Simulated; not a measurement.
**Point defect: P interstitial in GaP**

All numbers below come from DFT PBE, scalar-relativistic, plane waves, PAW. Settings: 420 eV cutoff, 2×2×2 k-mesh, shifted by half a step, Gaussian smearing of 0.01 eV, collinear spin in charge 0, +2 alone.

Host crystal, relaxed:

```yaml
crystal:
  lattice:
    - [3.88110, 0.00000, 0.00000]
    - [-1.94055, 3.36113, 0.00000]
    - [0.00000, 0.00000, 6.39383]
  atoms:
    - { symbol: Ga, position: [0.66667, 0.33333, 0.49995] }
    - { symbol: Ga, position: [0.33333, 0.66667, 0.99995] }
    - { symbol: P, position: [0.66667, 0.33333, 0.87405] }
    - { symbol: P, position: [0.33333, 0.66667, 0.37405] }
```

Supercell of 48 atoms, rows in host cell vectors: 2 0 -1; -2 -2 -1; 0 2 -1. Atoms relax at the host's cell, keeping the symmetry that the supercell leaves at the site. The cell is small, so energies carry finite-size errors of tenths of an eV. The host's Kohn–Sham gap is 1.29 eV. Atoms are taken from and returned to the elements' standard states. Charged cells are corrected for image charges with the computed static dielectric tensor (mean 12.4) and aligned with the host's potential at far atoms (alignment terms reach 0.31 eV). No band-filling term is added, and the Fermi level counts from the host's valence band top.

With moments and this functional the run may sit in a state above the lowest one.

Defect: P interstitial set at (0.000, 0.000, 0.179) of the host cell. In charges +3, +2, +1 some atom moved by up to 2.3 Å, so the relaxed defect can differ in kind from the start. Before relaxation its nearest neighbours are 3 Ga at 2.52 Å, 3 P at 2.57 Å, 3 P at 2.97 Å.

| charge | E_f at the valence band top (eV) | over the neutral state (eV) | moment (μB) | largest move (Å) | atoms near the site |
| --- | --- | --- | --- | --- | --- |
| +3 | 3.76 | -0.85 | 0.00 | 2.27 | 3 P at 2.35 Å, 3 Ga at 2.62 Å |
| +2 | 3.39 | -1.22 | 1.00 | 1.94 | 3 P at 2.30 Å, 3 Ga at 2.58 Å |
| +1 | 3.16 | -1.46 | 0.00 | 1.49 | 3 P at 2.31 Å, 3 Ga at 2.54 Å |
| 0 | 4.61 | 0.00 | 2.94 | 0.18 | 3 P at 2.52 Å, 3 Ga at 2.65 Å, 3 Ga at 2.97 Å |

Among the charges computed the stable one is +1 at the valence band top and stays so across the gap. In charge +3, +2 the extra carrier would gain by moving to a band edge of the host, so it isn't bound in the gap. Other sites of the defect weren't tried. Fractional moments come from partly filled bands of the small cell.

Timing: 6 of the runs behind this (inputs of 4 to 49 atoms) took 5.6 s to 8.5 min of wall time each (median 73 s), on 1 to 4 threads of Intel Xeon 6975P-C (Granite Rapids) or virtual AMD Turin (Zen 5), where recorded. For example: PBE single point (48 atoms), 14 s on 4 threads; PBE relaxation (3 runs, 49 atoms), 2 to 8.5 min each on 4 threads. Launch command of the longest: `dft run input.yaml --threads 4 --pin off --max-ram 10240MiB --backend cpu --events-out ev --progress --plain --runs-dir out`. This isn't a like-for-like benchmark. Some machines were shared with other jobs. The program was a development build.
